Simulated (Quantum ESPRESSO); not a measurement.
# NiO2 (R-3m) in Quantum ESPRESSO: single point with PBE

Aim: the single point of NiO2 with PBE.

Program: Quantum ESPRESSO 7.5. These are calculated values, not measurements. Logs are shortened: lines on timing, memory, paths and dates and some standing lists are left out, and cuts for length are marked.

### 1 The crystal as given

Symmetry: R-3m, No. 166, trigonal system. Conventional cell: a = 2.804 Å, b = 2.804 Å, c = 20.923 Å, α = 90.00°, β = 90.00°, γ = 120.00°. Around Ni (site symmetry -3m) lie 6 O at 1.88 Å. O (site symmetry 3m) has 3 Ni at 1.88 Å as nearest neighbours.

The cell comes from a database or a generator and needn't be the stable form of this composition.

### 2 Single point, PBE, collinear spin, ferromagnetic start

pw.in

```
&CONTROL
  calculation = 'scf'
  prefix = 'pwscf'
  outdir = './tmp'
  pseudo_dir = './pseudo'
  tprnfor = .true.
  tstress = .true.
  disk_io = 'nowf'
/
&SYSTEM
  ibrav = 0
  nat = 3
  ntyp = 2
  ecutwfc = 55
  ecutrho = 440
  nbnd = 25
  occupations = 'smearing'
  smearing = 'fd'
  degauss = 0.00367493
  nspin = 2
  starting_magnetization(1) = 0.1389
  starting_magnetization(2) = 0
/
&ELECTRONS
  conv_thr = 6d-10
  electron_maxstep = 120
  mixing_beta = 0.3
/
ATOMIC_SPECIES
Ni    58.6934 ni_pbe_v1.4.uspp.F.UPF
O     15.9990 O.pbe-n-kjpaw_psl.0.1.UPF
CELL_PARAMETERS angstrom
   1.4021288975    0.8095194964    6.9742947559
  -1.4021288975    0.8095194964    6.9742947559
   0.0000000000   -1.6190389928    6.9742947559
ATOMIC_POSITIONS crystal
Ni     0.0000000000    0.0000000000    0.0000000000
O      0.3787890000    0.3787890000    0.3787890000
O      0.6212110000    0.6212110000    0.6212110000
K_POINTS automatic
11 11 11 0 0 0
```

Potentials or basis: SSSP 1.3 efficiency PBE.

Run with:

```console
$ OMP_NUM_THREADS=1 pw.x -in pw.in > pw.out
```

pw.out:

```text
This program is part of the open-source Quantum ESPRESSO suite
     for quantum simulation of materials; please cite
         "P. Giannozzi et al., J. Phys.:Condens. Matter 21 395502 (2009);
         "P. Giannozzi et al., J. Phys.:Condens. Matter 29 465901 (2017);
         "P. Giannozzi et al., J. Chem. Phys. 152 154105 (2020);
     in publications or presentations arising from this work. More details at

     file O.pbe-n-kjpaw_psl.0.1.UPF: wavefunction(s)  2P renormalized
     Message from routine setup:
     using ibrav=0 with symmetry is DISCOURAGED, use correct ibrav instead

     G-vector sticks info
     --------------------
     sticks:   dense  smooth     PW     G-vecs:    dense   smooth      PW
     Sum        2461    1231    423                49965    17745    3523

     Using Slab Decomposition

     bravais-lattice index     =            0
     lattice parameter (alat)  =      13.5300  a.u.
     unit-cell volume          =     320.5261 (a.u.)^3
     number of atoms/cell      =            3
     number of atomic types    =            2
     number of electrons       =        30.00
     number of Kohn-Sham states=           25
     kinetic-energy cutoff     =      55.0000  Ry
     charge density cutoff     =     440.0000  Ry
     scf convergence threshold =      6.0E-10
     mixing beta               =       0.3000
     number of iterations used =            8  plain     mixing
     Exchange-correlation= SLA  PW   PBX  PBC
                           (   1   4   3   4   0   0   0)

     celldm(1)=  13.529974  celldm(2)=   0.000000  celldm(3)=   0.000000
     celldm(4)=   0.000000  celldm(5)=   0.000000  celldm(6)=   0.000000

     crystal axes: (cart. coord. in units of alat)
               a(1) = (   0.195835   0.113065   0.974097 )
               a(2) = (  -0.195835   0.113065   0.974097 )
               a(3) = (   0.000000  -0.226131   0.974097 )

     reciprocal axes: (cart. coord. in units 2 pi/alat)
               b(1) = (  2.553172  1.474075  0.342197 )
               b(2) = ( -2.553172  1.474075  0.342197 )
               b(3) = (  0.000000 -2.948150  0.342197 )

     PseudoPot. # 1 for Ni read from file:
     ni_pbe_v1.4.uspp.F.UPF
     Pseudo is Ultrasoft + core correction, Zval = 18.0
     Generated by new atomic code, or converted to UPF format
     Using radial grid of  865 points,  6 beta functions with:
                l(1) =   0
                l(2) =   0
                l(3) =   1
                l(4) =   1
                l(5) =   2
                l(6) =   2
     Q(r) pseudized with 10 coefficients,  rinner =    0.980   0.980   0.980
                                                       0.980   0.980

     PseudoPot. # 2 for O  read from file:
     O.pbe-n-kjpaw_psl.0.1.UPF
     Pseudo is Projector augmented-wave + core cor, Zval =  6.0
     Generated using "atomic" code by A. Dal Corso  v.5.0.99 svn rev. 10869
     Shape of augmentation charge: BESSEL
     Using radial grid of 1095 points,  4 beta functions with:
                l(1) =   0
                l(2) =   0
                l(3) =   1
                l(4) =   1
     Q(r) pseudized with 0 coefficients

     atomic species   valence    mass     pseudopotential
     Ni               18.00    58.69340     Ni( 1.00)
     O                 6.00    15.99900     O ( 1.00)

     Starting magnetic structure
     atomic species   magnetization
     Ni              0.139
     O               0.000

     12 Sym. Ops., with inversion, found

   Cartesian axes

     site n.     atom                  positions (alat units)
         1        Ni     tau(   1) = (   0.0000000   0.0000000   0.0000000  )
         2        O      tau(   2) = (   0.0000000  -0.0000000   1.1069317  )
         3        O      tau(   3) = (   0.0000000  -0.0000000   1.8153593  )

     number of k points=   146  Fermi-Dirac smearing, width (Ry)=  0.0037

     Number of k-points >= 100: set verbosity='high' to print them.

     Dense  grid:    49965 G-vectors     FFT dimensions: (  96,  96,  96)

     Smooth grid:    17745 G-vectors     FFT dimensions: (  64,  64,  64)

     Check: negative core charge=   -0.000006
     Generating pointlists ...
     new r_m :   0.1082 (alat units)  1.4637 (a.u.) for type    1
     new r_m :   0.1082 (alat units)  1.4637 (a.u.) for type    2

     Initial potential from superposition of free atoms

     starting charge      28.0000, renormalised to      30.0000
     Starting wfcs are   21 randomized atomic wfcs +    4 random wfcs

     Self-consistent Calculation

     iteration #  1     ecut=    55.00 Ry     beta= 0.30
     Davidson diagonalization with overlap
     ethr =  1.00E-02,  avg # of iterations =  6.1

     total energy              =    -411.22675800 Ry
     estimated scf accuracy    <      42.01821481 Ry

     total magnetization       =     1.15 Bohr mag/cell
     absolute magnetization    =     1.16 Bohr mag/cell

     iteration #  2     ecut=    55.00 Ry     beta= 0.30
     Davidson diagonalization with overlap
     ethr =  1.00E-02,  avg # of iterations =  3.0

     total energy              =    -425.82431621 Ry
     estimated scf accuracy    <      22.71822011 Ry

     total magnetization       =     0.06 Bohr mag/cell
     absolute magnetization    =     0.11 Bohr mag/cell

     iteration #  3     ecut=    55.00 Ry     beta= 0.30
     Davidson diagonalization with overlap
     ethr =  1.00E-02,  avg # of iterations =  2.0

     total energy              =    -425.79864228 Ry
     estimated scf accuracy    <       4.07349666 Ry

     total magnetization       =     0.08 Bohr mag/cell
     absolute magnetization    =     0.31 Bohr mag/cell

     iteration #  4     ecut=    55.00 Ry     beta= 0.30
     Davidson diagonalization with overlap
     ethr =  1.00E-02,  avg # of iterations =  1.9

     total energy              =    -426.66171716 Ry
     estimated scf accuracy    <       1.39452787 Ry

     total magnetization       =     0.02 Bohr mag/cell
     absolute magnetization    =     0.38 Bohr mag/cell

     iteration #  5     ecut=    55.00 Ry     beta= 0.30
     Davidson diagonalization with overlap
     ethr =  4.65E-03,  avg # of iterations =  1.0

     total energy              =    -426.55395003 Ry
     estimated scf accuracy    <       1.28966803 Ry

     total magnetization       =     0.02 Bohr mag/cell
     absolute magnetization    =     0.39 Bohr mag/cell

     iteration #  6     ecut=    55.00 Ry     beta= 0.30
     Davidson diagonalization with overlap
     ethr =  4.30E-03,  avg # of iterations =  1.0

     negative rho (up, down):  4.205E-07 1.510E-06

     total energy              =    -426.31550698 Ry
     estimated scf accuracy    <       0.62460711 Ry

     total magnetization       =     0.00 Bohr mag/cell
     absolute magnetization    =     0.41 Bohr mag/cell

     iteration #  7     ecut=    55.00 Ry     beta= 0.30
     Davidson diagonalization with overlap
     ethr =  2.08E-03,  avg # of iterations =  2.2

     total energy              =    -426.47263065 Ry
     estimated scf accuracy    <       1.00356459 Ry

     total magnetization       =    -0.00 Bohr mag/cell
     absolute magnetization    =     0.22 Bohr mag/cell

     iteration #  8     ecut=    55.00 Ry     beta= 0.30
     Davidson diagonalization with overlap
     ethr =  2.08E-03,  avg # of iterations =  1.0

     negative rho (up, down):  1.338E-04 1.523E-04

     total energy              =    -426.46408449 Ry
     estimated scf accuracy    <       0.20569368 Ry

     total magnetization       =     0.00 Bohr mag/cell
     absolute magnetization    =     0.23 Bohr mag/cell

     iteration #  9     ecut=    55.00 Ry     beta= 0.30
     Davidson diagonalization with overlap
     ethr =  6.86E-04,  avg # of iterations =  1.0

     negative rho (up, down):  9.120E-04 9.337E-04

     total energy              =    -426.48149226 Ry
     estimated scf accuracy    <       0.00371638 Ry

     total magnetization       =     0.00 Bohr mag/cell
     absolute magnetization    =     0.09 Bohr mag/cell

     iteration # 10     ecut=    55.00 Ry     beta= 0.30
     Davidson diagonalization with overlap
     ethr =  1.24E-05,  avg # of iterations =  4.4

     negative rho (up, down):  9.663E-06 1.317E-05

     total energy              =    -426.47918755 Ry
     estimated scf accuracy    <       0.02200477 Ry

     total magnetization       =    -0.00 Bohr mag/cell
     absolute magnetization    =     0.06 Bohr mag/cell

     iteration # 11     ecut=    55.00 Ry     beta= 0.30
     Davidson diagonalization with overlap
     ethr =  1.24E-05,  avg # of iterations =  2.0

     negative rho (up, down):  6.318E-07 1.014E-06

     total energy              =    -426.48025593 Ry
     estimated scf accuracy    <       0.00140541 Ry

     total magnetization       =     0.00 Bohr mag/cell
     absolute magnetization    =     0.04 Bohr mag/cell

     iteration # 12     ecut=    55.00 Ry     beta= 0.30
     Davidson diagonalization with overlap
     ethr =  4.68E-06,  avg # of iterations =  1.8

     negative rho (up, down):  4.123E-08 5.240E-08

     total energy              =    -426.48033320 Ry
     estimated scf accuracy    <       0.00034285 Ry

     total magnetization       =     0.00 Bohr mag/cell
     absolute magnetization    =     0.04 Bohr mag/cell

     iteration # 13     ecut=    55.00 Ry     beta= 0.30
     Davidson diagonalization with overlap
     ethr =  1.14E-06,  avg # of iterations =  2.0

     negative rho (up, down):  3.639E-08 4.237E-08

     total energy              =    -426.48033007 Ry
     estimated scf accuracy    <       0.00014835 Ry

     total magnetization       =     0.00 Bohr mag/cell
     absolute magnetization    =     0.02 Bohr mag/cell

     iteration # 14     ecut=    55.00 Ry     beta= 0.30
     Davidson diagonalization with overlap
     ethr =  4.95E-07,  avg # of iterations =  1.1

     negative rho (up, down):  1.722E-08 1.740E-08

     total energy              =    -426.48034140 Ry
     estimated scf accuracy    <       0.00000936 Ry

     total magnetization       =     0.00 Bohr mag/cell
     absolute magnetization    =     0.01 Bohr mag/cell

     iteration # 15     ecut=    55.00 Ry     beta= 0.30
     Davidson diagonalization with overlap
     ethr =  3.12E-08,  avg # of iterations =  1.4

     negative rho (up, down):  1.797E-08 1.789E-08

     total energy              =    -426.48034406 Ry
     estimated scf accuracy    <       0.00000081 Ry

     total magnetization       =     0.00 Bohr mag/cell
     absolute magnetization    =     0.00 Bohr mag/cell

     iteration # 16     ecut=    55.00 Ry     beta= 0.30
     Davidson diagonalization with overlap
     ethr =  2.69E-09,  avg # of iterations =  2.0

     negative rho (up, down):  1.535E-08 1.503E-08

     total energy              =    -426.48034444 Ry
     estimated scf accuracy    <       0.00000008 Ry

     total magnetization       =    -0.00 Bohr mag/cell
     absolute magnetization    =     0.00 Bohr mag/cell

     iteration # 17     ecut=    55.00 Ry     beta= 0.30
     Davidson diagonalization with overlap
     ethr =  2.55E-10,  avg # of iterations =  2.0

     negative rho (up, down):  1.498E-08 1.466E-08

     total energy              =    -426.48034449 Ry
     estimated scf accuracy    <       0.00000001 Ry

     total magnetization       =    -0.00 Bohr mag/cell
     absolute magnetization    =     0.00 Bohr mag/cell

     iteration # 18     ecut=    55.00 Ry     beta= 0.30
     Davidson diagonalization with overlap
     ethr =  3.39E-11,  avg # of iterations =  2.0

     negative rho (up, down):  1.509E-08 1.486E-08

     total energy              =    -426.48034451 Ry
     estimated scf accuracy    <          8.3E-10 Ry

     total magnetization       =    -0.00 Bohr mag/cell
     absolute magnetization    =     0.00 Bohr mag/cell

     iteration # 19     ecut=    55.00 Ry     beta= 0.30
     Davidson diagonalization with overlap
     ethr =  2.76E-12,  avg # of iterations =  2.0

     negative rho (up, down):  1.493E-08 1.491E-08

     Magnetic moment per site  (integrated on atomic sphere of radius R)
     atom   1 (R=0.108)  charge= 15.0826  magn=  0.0000
     atom   2 (R=0.108)  charge=  5.1013  magn= -0.0000
     atom   3 (R=0.108)  charge=  5.1013  magn= -0.0000

     End of self-consistent calculation

     Number of k-points >= 100: set verbosity='high' to print the bands.

     the Fermi energy is     2.4934 ev

!    total energy              =    -426.48034453 Ry
     estimated scf accuracy    <          2.9E-10 Ry
     smearing contrib. (-TS)   =      -0.00000003 Ry
     internal energy E=F+TS    =    -426.48034450 Ry

     The total energy is F=E-TS. E is the sum of the following terms:
     one-electron contribution =    -640.52994730 Ry
     hartree contribution      =     327.44274012 Ry
     xc contribution           =     -50.10782620 Ry
     ewald contribution        =     -44.22179111 Ry
     one-center paw contrib.   =     -19.06352000 Ry

     total magnetization       =    -0.00 Bohr mag/cell
     absolute magnetization    =     0.00 Bohr mag/cell

     convergence has been achieved in  19 iterations

     negative rho (up, down):  1.493E-08 1.491E-08

     Forces acting on atoms (cartesian axes, Ry/au):

     atom    1 type  1   force =    -0.00000000    0.00000000   -0.00000000
     atom    2 type  2   force =     0.00000000   -0.00000000    0.00003229
     atom    3 type  2   force =    -0.00000000    0.00000000   -0.00003229

     Total force =     0.000046     Total SCF correction =     0.000031
     SCF correction compared to forces is large: reduce conv_thr to get better values

     Computing stress (Cartesian axis) and pressure

     negative rho (up, down):  1.493E-08 1.491E-08
          total   stress  (Ry/bohr**3)                   (kbar)     P=        9.35
   0.00010358   0.00000000  -0.00000000           15.24        0.00       -0.00
  -0.00000000   0.00010358  -0.00000000           -0.00       15.24       -0.00
  -0.00000000  -0.00000000  -0.00001657           -0.00       -0.00       -2.44

=------------------------------------------------------------------------------=
   JOB DONE.
=------------------------------------------------------------------------------=
```

It took 20 min on 1 thread of Arm Neoverse V2, shared host; peak memory 0.57 GiB.

Results:

```
Free energy                                           : -5802.5607 eV
Pressure                                              : 0.9 GPa
Band gap on the k mesh                                : 1.33 eV, indirect (least direct gap 1.59 eV)
Net moment                                            : 0.00 μB per cell
Absolute moment                                       : 0.00 μB per cell
Valence electrons inside the program's atomic spheres : Ni 15.08; O 5.10
```

Levels at points of the mesh, in eV from the valence-band top:
Spin up:
```tsv
k point	band 11	band 12	band 13	band 14	band 15	band 16	band 17	band 18	band 19	band 20
(0.00, 0.00, 0.00)	-1.92	-1.16	-0.86	-0.86	-0.10	2.45	2.45	6.86	10.44	10.50
```
Spin down:
```
           k point  band 12  band 13  band 14  band 15  band 16  band 17  band 18  band 19
(0.00, 0.00, 0.00)    -1.16    -0.86    -0.86    -0.10     2.45     2.45     6.86    10.44
```

Caveat: the starting moments collapsed, and a magnetic state may lie lower; an odd mesh through Γ misses points on the zone boundary, where band edges often lie. As with any semilocal functional, this PBE gap is likely too small.
